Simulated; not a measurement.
**Calculated ¹⁷O NMR of the central transition for La₃NbO₇**

Cell: a Materials Project structure (computed, not necessarily an observed phase), atoms as given.

Space group Cmcm (No. 63); a = 11.1791, b = 7.5790, c = 7.8134 Å.

| site | Wyckoff | site symmetry | x | y | z |
| --- | --- | --- | --- | --- | --- |
| La1 | 8g | ..m | 0.7267 | 0.2020 | 0.7500 |
| La3 | 4a | 2/m.. | 0.0000 | 0.0000 | 0.5000 |
| Nb | 4b | 2/m.. | 0.5000 | 0.0000 | 0.0000 |
| O9 | 4c | m2m | 0.5000 | 0.0665 | 0.7500 |
| O11 | 8g | ..m | 0.8699 | 0.9754 | 0.7500 |
| O15 | 16h | 1 | 0.6254 | 0.8128 | 0.9662 |

One atom of each set is listed; the run and its k-mesh use a cell of 22 atoms with edges of 6.75, 6.75, 7.81 Å.

Computed with an electronic-structure code: DFT, r2SCAN, plane waves and PAW, scalar-relativistic, 500 eV cutoff, Γ-centred 4×4×3 k-points, Fermi–Dirac smearing 0.02 eV.

¹⁷O has I = 5/2 and Q = -25.58 mb (Pyykkö 2018); at 7.05 T its Larmor frequency is ν₀ = 40.7 MHz. Only the quadrupole interaction is simulated: positions count from each site's isotropic chemical shift, and J coupling is left out, as are shift anisotropy and dipolar coupling, which fast spinning averages.

Question: What does the ¹⁷O spectrum (fast magic-angle spinning) show for each site?

Answer: 

| site | first shell | C_Q (MHz) | η | P_Q (MHz) | δ_QIS (ppm) | breadth (kHz) |
| --- | --- | --- | --- | --- | --- | --- |
| O9 | 2 Nb at 2.02 Å, angle 151°; also 2 La at 2.73 Å | 1.29 | 0.08 | 1.29 | -6.06 | 0.542 |
| O11 | 4 La at 2.34–2.44 Å | 0.799 | 0.92 | 0.905 | -2.96 | 0.268 |
| O15 | 1 Nb at 2.01 Å; also 3 La at 2.49–2.77 Å | -0.729 | 0.81 | 0.805 | -2.35 | 0.216 |

δ_QIS = −(ν_Q²/30ν₀²)[I(I+1) − 3/4](1 + η²/3) × 10⁶ ppm with ν_Q = 3|C_Q|/[2I(2I−1)]; it falls as 1/B₀² in ppm, and the breadth as 1/B₀ in kHz.

At O9 V_zz points along the bisector of its two bonds (within 1°).

The largest force is 0.5 eV/Å, so the atoms aren't at the calculated equilibrium and relaxing them would move these values. Without spin–orbit coupling (the program notes it for La and Nb) the gradients can shift by some per cent, and by up to a factor of two, as the program warns.

The run behind this (22 atoms in its input) took 2.1 min of wall time on one thread of Arm Neoverse V1. The command was `dft run input.yaml --threads 1 --pin off --max-ram 2560MiB --backend cpu --events-out ev --progress --plain --runs-dir out`. The host was shared with other jobs. The program was a development build.
